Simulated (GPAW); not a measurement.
Crystal: Au.

```
Au
1.0
     0.00000    2.03500    2.03500
     2.03500    0.00000    2.03500
     2.03500    2.03500    0.00000
Au
1
Direct
  0.00000 0.00000 0.00000
```

| Quantity | Value |
| --- | --- |
| Program | GPAW 26.7.0 |
| Task | relaxation of cell and atoms |
| Functional | revPBE |
| Dispersion | D4 |
| Potentials or basis | the program's PAW data sets (release 1.2.1) made for this functional |
| Cutoff | 600 eV |
| Basis | pw |
| k mesh | 11 × 11 × 11 |
| Occupations | fermi-dirac, width 0.05 eV |
| Spin | no spin polarisation |

At the start: pressure 5.8 GPa; volume 16.85 Å³/atom.

Task: How do energy, volume and symmetry change on relaxing?

Result: Over 3 steps the energy falls by 9.9 meV/atom and the volume is 17.40 Å³/atom (+3.2 %); space group Fm-3m (No. 225, to 0.05 Å).

Step by step:
| step | energy change (eV) | largest force (eV/Å) | pressure (GPa) | volume (Å³) |
| --- | --- | --- | --- | --- |
| 1 | 0.0000 | 0.0000 | 5.75 | 16.85 |
| 2 | -0.0095 | 0.0000 | 1.03 | 17.30 |
| 3 | -0.0099 | 0.0000 | 0.06 | 17.40 |

Final structure:
```yaml
crystal:
  lattice:
    - [0.00000, 2.05666, 2.05666]
    - [2.05666, 0.00000, 2.05666]
    - [2.05666, 2.05666, 0.00000]
  atoms:
    - { symbol: Au, position: [0.00000, 0.00000, 0.00000] }
```

Caveat: with this Au data set, volumes or pressures lay over 1.5 % or 2 GPa off other programs in two to four cells of ten; the real-space grid changes only in steps as the cell moves; pairwise dispersion overbinds metals, which lowers pressure and volume.

Time and hardware: the revPBE+D4 cell relaxation behind this needed 34 s (wall time) on one thread of Arm Neoverse V1. The host was shared, so the time is rough.
